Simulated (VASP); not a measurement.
# LaSe (Fm-3m) in VASP: a series of runs

Runs on LaSe. Level: PBEsol. Tasks: single point.

Everything below comes from runs of VASP 6.6.1. Logs are shortened: lines on timing, memory, paths and dates and some standing lists are left out, and cuts for length are marked.

## (1) Starting point

It takes space group Fm-3m (No. 225, cubic). The conventional cell has a = 6.060 Å, b = 6.060 Å, c = 6.060 Å, α = 90.00°, β = 90.00°, γ = 90.00°. La (site symmetry m-3m) is surrounded by 6 Se at 3.03 Å. Se (site symmetry m-3m) has 6 La at 3.03 Å as nearest neighbours.

## (2) Single point, PBEsol

The input, INCAR:

```
SYSTEM = LaSe
PREC     = Accurate       ! precision mode
ENCUT    = 520            ! plane-wave cutoff, eV
EDIFF    = 1E-6           ! SCF threshold, eV
ISMEAR   = 0              ! smearing method
SIGMA    = 0.05           ! smearing width, eV
LREAL    = .False.        ! projectors in reciprocal space
LASPH    = .True.         ! aspherical terms in the spheres
NELM     = 80             ! most SCF steps
ALGO     = Normal         ! electronic algorithm
ISIF     = 2              ! what is computed and relaxed
LWAVE    = .False.        ! write WAVECAR
LCHARG   = .False.        ! write CHGCAR
GGA      = PS             ! functional
NBANDS   = 16             ! bands
```

The input, KPOINTS:

```
Automatic mesh
0
Gamma
  12 12 12
  0 0 0
```

The input, POSCAR:

```
LaSe
1.0
    0.0000000000      3.0300000000      3.0300000000
    3.0300000000      0.0000000000      3.0300000000
    3.0300000000      3.0300000000      0.0000000000
La Se
1 1
Direct
    0.0000000000      0.0000000000      0.0000000000
    0.5000000000      0.5000000000      0.5000000000
```

Potentials or basis: VASP PAW PBE potentials, release 64 (La, Se).

Launch:

```
> cat potpaw_PBE.64/La/POTCAR potpaw_PBE.64/Se/POTCAR > POTCAR
> mpirun -np 1 vasp_std > vasp.out
```

OUTCAR:

```text
SYSTEM = LaSe
   PREC = Accurate
   ENCUT = 520
   EDIFF = 1E-6
   ISMEAR = 0
   LREAL = .False.
   LASPH = .True.
   NELM = 80
   ISIF = 2
   GGA = PS

 ion  position               nearest neighbor table
   1  0.000  0.000  0.000-   2 3.03   2 3.03   2 3.03   2 3.03   2 3.03   2 3.03
   2  0.500  0.500  0.500-   1 3.03   1 3.03   1 3.03   1 3.03   1 3.03   1 3.03

  LATTYP: Found a face centered cubic cell.
 ALAT       =     6.0600000000

  Lattice vectors:

 A1 = (   0.0000000000,   3.0300000000,   3.0300000000)
 A2 = (   3.0300000000,   0.0000000000,   3.0300000000)
 A3 = (   3.0300000000,   3.0300000000,   0.0000000000)

Analysis of symmetry for initial positions (statically):
=====================================================================
 Subroutine PRICEL returns:
 Original cell was already a primitive cell.

 Routine SETGRP: Setting up the symmetry group for a
 face centered cubic supercell.

 Subroutine GETGRP returns: Found 48 space group operations
 (whereof 48 operations were pure point group operations)
 out of a pool of 48 trial point group operations.

The static configuration has the point symmetry O_h .

Analysis of symmetry for dynamics (positions and initial velocities):
=====================================================================
 Subroutine PRICEL returns:
 Original cell was already a primitive cell.

 Routine SETGRP: Setting up the symmetry group for a
 face centered cubic supercell.

 Subroutine GETGRP returns: Found 48 space group operations
 (whereof 48 operations were pure point group operations)
 out of a pool of 48 trial point group operations.

The dynamic configuration has the point symmetry O_h .

 Subroutine INISYM returns: Found 48 space group operations
 (whereof 48 operations are pure point group operations),
 and found     1 'primitive' translations

----------------------------------------------------------------------------------------

                                     Primitive cell

  volume of cell :      55.6363

  direct lattice vectors                    reciprocal lattice vectors
     0.000000000  3.030000000  3.030000000    -0.165016502  0.165016502  0.165016502
     3.030000000  0.000000000  3.030000000     0.165016502 -0.165016502  0.165016502
     3.030000000  3.030000000  0.000000000     0.165016502  0.165016502 -0.165016502

  length of vectors
     4.285067094  4.285067094  4.285067094     0.285816965  0.285816965  0.285816965

  position of ions in fractional coordinates (direct lattice)
     0.000000000  0.000000000  0.000000000
     0.500000000  0.500000000  0.500000000

  ion indices of the primitive-cell ions
   primitive index   ion index
                 1           1
                 2           2

----------------------------------------------------------------------------------------

 KPOINTS: Automatic mesh

Automatic generation of k-mesh.
 Grid dimensions read from file:
 generate k-points for:   12   12   12

 Generating k-lattice:

  Cartesian coordinates                     Fractional coordinates (reciprocal lattice)
    -0.013751375  0.013751375  0.013751375     0.083333333  0.000000000  0.000000000
     0.013751375 -0.013751375  0.013751375     0.000000000  0.083333333  0.000000000
     0.013751375  0.013751375 -0.013751375     0.000000000  0.000000000  0.083333333

  Length of vectors
     0.023818080  0.023818080  0.023818080

  Shift w.r.t. Gamma in fractional coordinates (k-lattice)
     0.000000000  0.000000000  0.000000000

 Subroutine IBZKPT returns following result:
 ===========================================

 Found     72 irreducible k-points:

 Following reciprocal coordinates:
            Coordinates               Weight
  0.000000  0.000000  0.000000      1.000000
  0.083333  0.000000  0.000000      8.000000
  0.166667  0.000000  0.000000      8.000000
  0.250000  0.000000  0.000000      8.000000
  0.333333  0.000000  0.000000      8.000000
  0.416667  0.000000  0.000000      8.000000
[... 16 lines left out ...]
  0.500000  0.166667  0.000000     24.000000
 -0.416667  0.166667  0.000000     24.000000
 [... further k-points ...]
   k-points           NKPTS =     72   k-points in BZ     NKDIM =     72   number of bands    NBANDS=     16
   number of dos      NEDOS =    301   number of ions     NIONS =      2
   total plane-waves  NPLWV =  32768
   dimension x,y,z NGX =    32 NGY =   32 NGZ =   32
   dimension x,y,z NGXF=    64 NGYF=   64 NGZF=   64
   ions per type =               1   1
   NGX,Y,Z   is equivalent  to a cutoff of  12.41, 12.41, 12.41 a.u.
   NGXF,Y,Z  is equivalent  to a cutoff of  24.83, 24.83, 24.83 a.u.
 SYSTEM =  LaSe
   PREC   = accura    normal or accurate (medium, high low for compatibility)
   ISTART =      0    job   : 0-new  1-cont  2-samecut
   ICHARG =      2    charge: 1-file 2-atom 10-const
   ISPIN  =      1    spin polarized calculation?
   LNONCOLLINEAR =      F non collinear calculations
   LSORBIT =      F    spin-orbit coupling
   LASPH  =      T    aspherical Exc in radial PAW
   ENCUT  =  520.0 eV  38.22 Ry    6.18 a.u.   7.97  7.97  7.97*2*pi/ulx,y,z
   NELM   =     80;   NELMIN=  2; NELMDL= -5     # of ELM steps
   EDIFF  = 0.1E-05   stopping-criterion for ELM
   LREAL  =      F    real-space projection
   EDIFFG = 0.1E-04   stopping-criterion for IOM
   NSW    =      0    number of steps for IOM
   IBRION =     -1    ionic relax: 0-MD 1-quasi-New 2-CG
   NFREE  =      0    steps in history (QN), initial steepest desc. (CG)
   ISIF   =      2    stress and relaxation
   ISYM   =      2    0-nonsym 1-usesym 2-fastsym
   POTIM  = 0.5000    time-step for ionic-motion
   TEBEG  =    0.0;   TEEND  =   0.0 temperature during run
   PSTRESS=    0.0 pullay stress
   NELECT =      17.0000    total number of electrons
   NUPDOWN=      -1.0000    fix difference up-down
   EMIN   =  10.00;   EMAX   =-10.00  energy-range for DOS
   EFERMI =   0.00;   METHOD = LEGACY
   ISMEAR =     0;   SIGMA  =   0.05  broadening in eV -4-tet -1-fermi 0-gaus
   EFERMI_NEDOS =   21; number of points for ismear=-14 and -15
   IALGO  =     38    algorithm
   IMIX   =      4    mixing-type and parameters
     AMIX     =   0.40;   BMIX     =  1.00
     AMIX_MAG =   1.60;   BMIX_MAG =  1.00
  volume/ion in A,a.u.               =      27.82       187.73
  Fermi-wavevector in a.u.,A,eV,Ry     =   1.102652  2.083710 16.542530  1.215842
  Thomas-Fermi vector in A             =   2.239098
   LORBIT       =      0    0 simple, 1 ext, 2 COOP (PROOUT), +10 PAW based schemes
   GGA     = PS    functional components
   LHFCALC =     F    Hartree Fock is set to
   AEXX    =    0.0000 exact exchange contribution
   IVDW    =     0    specifies the selected vdW correction
   LEPSILON=     F    determine dielectric tensor
   LRPA    =     F    only Hartree local field effects (RPA)
 non-spin polarized calculation
 Gauss-broadening in eV      SIGMA  =   0.05
  energy-cutoff  :      520.00
  volume of cell :       55.64
 maximum number of plane-waves:      1524
   NGX = 15   NGY = 15   NGZ = 15

 number of electron      17.0000001 magnetization

 Free energy of the ion-electron system (eV)
  ---------------------------------------------------
  ext. energy  EPLUGINS =         0.00000000
  ---------------------------------------------------
  free energy    TOTEN  =       -13.25190508 eV

  energy without entropy =      -13.25031859  energy(sigma->0) =      -13.25111184

 E-fermi :   7.8962     XC(G=0): -10.0220

 val. band max:        7.8878319555   @ k =  -0.0833   0.0833   0.0000
 cond. band min:       7.9090671772   @ k =  -0.3333   0.4167   0.1667
 fundamental gap:      0.0212352217
 Fermi energy:         7.8961967992

 k-point     1 :       0.0000    0.0000    0.0000
  band No.  band energies     occupation
      1     -25.3385      2.00000
      2      -8.9248      2.00000
      3      -8.9248      2.00000
      4      -8.9248      2.00000
      5      -6.2404      2.00000
      6       4.9674      2.00000
[... 8 lines left out ...]
     15       9.1395      0.00000
     16       9.7637      0.00000

 k-point     2 :       0.0833    0.0000    0.0000
  band No.  band energies     occupation
      1     -25.3351      2.00000
      2      -9.0158      2.00000
      3      -8.9273      2.00000
      4      -8.9273      2.00000
      5      -6.1288      2.00000
      6       4.6714      2.00000
[... 8 lines left out ...]
     15       9.2603      0.00000
     16       9.7648      0.00000

 k-point     3 :       0.1667    0.0000    0.0000
  band No.  band energies     occupation
      1     -25.3258      2.00000
      2      -9.2359      2.00000
      3      -8.9342      2.00000
      4      -8.9341      2.00000
      5      -5.8508      2.00000
      6       4.0251      2.00000
[... 8 lines left out ...]
     15       9.7674      0.00000
     16       9.8343      0.00000

 k-point     4 :       0.2500    0.0000    0.0000
  band No.  band energies     occupation
      1     -25.3130      2.00000
      2      -9.4909      2.00000
      3      -8.9434      2.00000
      4      -8.9434      2.00000
      5      -5.5119      2.00000
      6       3.3359      2.00000
[... 8 lines left out ...]
     15       9.7711      0.00000
     16       9.9438      0.00000

 k-point     5 :       0.3333    0.0000    0.0000
  band No.  band energies     occupation
      1     -25.3002      2.00000
      2      -9.7117      2.00000
      3      -8.9525      2.00000
      4      -8.9525      2.00000
      5      -5.2009      2.00000
      6       2.7600      2.00000
[... 8 lines left out ...]
     15       9.7748      0.00000
     16      10.1615      0.00000

 k-point     6 :       0.4167    0.0000    0.0000
  band No.  band energies     occupation
      1     -25.2907      2.00000
      2      -9.8580      2.00000
      3      -8.9591      2.00000
      4      -8.9591      2.00000
      5      -4.9836      2.00000
      6       2.3809      2.00000
[... 8 lines left out ...]
     15       9.7775      0.00000
     16      10.4659      0.00000

 k-point     7 :       0.5000    0.0000    0.0000
  band No.  band energies     occupation
      1     -25.2872      2.00000
      2      -9.9089      2.00000
      3      -8.9616      2.00000
      4      -8.9616      2.00000
      5      -4.9055      2.00000
      6       2.2484      2.00000
[... 8 lines left out ...]
     15       9.7785      0.00000
     16      10.5750      0.00000

 k-point     8 :       0.0833    0.0833    0.0000
  band No.  band energies     occupation
      1     -25.3340      2.00000
      2      -9.0209      2.00000
      3      -8.9388      2.00000
      4      -8.9388      2.00000
      5      -6.0998      2.00000
      6       4.3856      2.00000
[... 8 lines left out ...]
     15       9.4976      0.00000
     16       9.7743      0.00000

 k-point     9 :       0.1667    0.0833    0.0000
  band No.  band energies     occupation
      1     -25.3266      2.00000
      2      -9.1806      2.00000
      3      -8.9534      2.00000
      4      -8.9425      2.00000
      5      -5.8992      2.00000
      6       3.8829      2.00000
[... 8 lines left out ...]
     15       9.7729      0.00000
     16       9.8007      0.00000
[... 172 lines left out ...]
 k-point    19 :       0.1667    0.1667    0.0000
  band No.  band energies     occupation
      1     -25.3216      2.00000
      2      -9.2165      2.00000
      3      -8.9769      2.00000
      4      -8.9769      2.00000
      5      -5.8278      2.00000
      6       3.5241      2.00000
[... 8 lines left out ...]
     15       9.8024      0.00000
     16       9.8413      0.00000

 k-point    20 :       0.2500    0.1667    0.0000
  band No.  band energies     occupation
      1     -25.3121      2.00000
      2      -9.3586      2.00000
      3      -8.9984      2.00000
      4      -8.9904      2.00000
      5      -5.6714      2.00000
      6       3.2207      2.00000
[... 8 lines left out ...]
     15       9.7914      0.00000
     16       9.8876      0.00000

 k-point    21 :       0.3333    0.1667    0.0000
  band No.  band energies     occupation
      1     -25.3005      2.00000
      2      -9.5329      2.00000
      3      -9.0122      2.00000
      4      -9.0046      2.00000
      5      -5.4830      2.00000
      6       3.0097      2.00000
[... 8 lines left out ...]
     15       9.7700      0.00000
     16       9.9467      0.00000

 k-point    22 :       0.4167    0.1667    0.0000
  band No.  band energies     occupation
      1     -25.2899      2.00000
      2      -9.6805      2.00000
      3      -9.0298      2.00000
      4      -9.0147      2.00000
      5      -5.3090      2.00000
      6       2.8605      2.00000
[... 8 lines left out ...]
     15       9.7538      0.00000
     16      10.0164      0.00000

 k-point    23 :       0.5000    0.1667    0.0000
  band No.  band energies     occupation
      1     -25.2833      2.00000
      2      -9.7697      2.00000
      3      -9.0602      2.00000
      4      -9.0052      2.00000
      5      -5.1844      2.00000
      6       2.7181      2.00000
[... 8 lines left out ...]
     15       9.7432      0.00000
     16      10.1065      0.00000

 k-point    24 :      -0.4167    0.1667    0.0000
  band No.  band energies     occupation
      1     -25.2825      2.00000
      2      -9.7868      2.00000
      3      -9.0852      2.00000
      4      -8.9863      2.00000
      5      -5.1341      2.00000
      6       2.6159      2.00000
[... 8 lines left out ...]
     15       9.7372      0.00000
     16      10.2778      0.00000

 [... further k-points ...]
[... 5 lines left out ...]
  --------------------------------------------------------------------------------------
  -------------------------------------------------------------------------------------
  Total       -0.5284810     -0.5284810     -0.5284810     -0.0000000     -0.0000000      0.0000000
  in kB      -15.2188597    -15.2188597    -15.2188597     -0.0000000     -0.0000000      0.0000000
  external PRESSURE =     -15.2188597 kB  Pullay stress =       0.0000000 kB

 VOLUME and BASIS-vectors are now :
 -----------------------------------------------------------------------------
  energy-cutoff  :      520.00
  volume of cell :       55.64
      direct lattice vectors                 reciprocal lattice vectors
     0.000000000  3.030000000  3.030000000    -0.165016502  0.165016502  0.165016502
     3.030000000  0.000000000  3.030000000     0.165016502 -0.165016502  0.165016502
     3.030000000  3.030000000  0.000000000     0.165016502  0.165016502 -0.165016502

 POSITION                                       TOTAL-FORCE (eV/Angst)
 -----------------------------------------------------------------------------------
      0.00000      0.00000      0.00000         0.000000      0.000000      0.000000
      3.03000      3.03000      3.03000        -0.000000     -0.000000     -0.000000
 -----------------------------------------------------------------------------------
    total drift:                                0.000000     -0.000000     -0.000000

  FREE ENERGIE OF THE ION-ELECTRON SYSTEM (eV)
  ---------------------------------------------------
  free  energy   TOTEN  =       -13.2519050843 eV

  energy  without entropy=      -13.2503185942  energy(sigma->0) =      -13.25111184
```

Wall time 28 s (1 thread of Intel Xeon 6975P-C (Granite Rapids), shared host); peak memory 0.24 GiB.

What came out:

```
Free energy            : -13.2519 eV
Pressure               : -1.5 GPa
Band gap on the k mesh : none (metal or under the smearing width)
```

Caveat: the PAW data sets were made with another functional, which shifts forces and pressure a little. The run has no spin-orbit coupling, so splittings on La are missing.

(Continued in part 2 of 2.)
